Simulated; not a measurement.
**ZrGeSe: strain energy, fitted**

ZrGeSe, P4/nmm, a = 3.719 Å, c = 8.375 Å. The structure is a COD entry; whether it is the stable form wasn't checked. The program: r2SCAN, PAW, 500 eV, Γ-centred 10×10×4 mesh on 6 atoms, Gaussian smearing 0.10 eV; no spin polarisation. Series: strain along c alone, the other axes held, atoms relaxed; x is the strain in per cent. y is the free energy over the unstrained cell, V0 = 19.301 Å³/atom.

| x (%) | y (meV/atom) |
| --- | --- |
| -4.5 | ? |
| -3.0 | 9.97 |
| -1.5 | 2.30 |
| 0.0 | 0.00 |
| 1.5 | 1.73 |
| 3.0 | 6.11 |
| 4.5 | 11.96 |

Problem. Fit y = c2 x² + c3 x³ to the other rows, turn c2 into a modulus, and predict the missing energy.

Solution. Least squares on the rows shown. y = 0.89869 x² − 0.068948 x³. In eV per unit strain² c2 is 8.987; this is C33 with relaxed ions (E = ½ C33 V0 ε²): 2 × 8.987 × 160.2 / (19.301) = 149 GPa. At x = -4.5 the fit asked for gives 24.48 meV/atom. The run gave 24.28 meV/atom, so the fit is 0.20 meV/atom too high, 0.82 % of the span of the series, against an rms of 0.07 meV/atom on the fitted rows. The row lies outside the fitted range. With a term in x⁴ added, a fit to the same known rows predicts 24.98 meV/atom, further off still.

Wall-clock times with 6 atoms in the input, where recorded: r2SCAN single point, 1.7 min; r2SCAN relaxation (6 runs), 85 s to 8.6 min each. They ran on one thread of Arm Neoverse N1 or Intel Xeon 6975P-C (Granite Rapids). The times give a sense of scale, and aren't a controlled comparison. The hosts were shared with other jobs. The program was a development build.
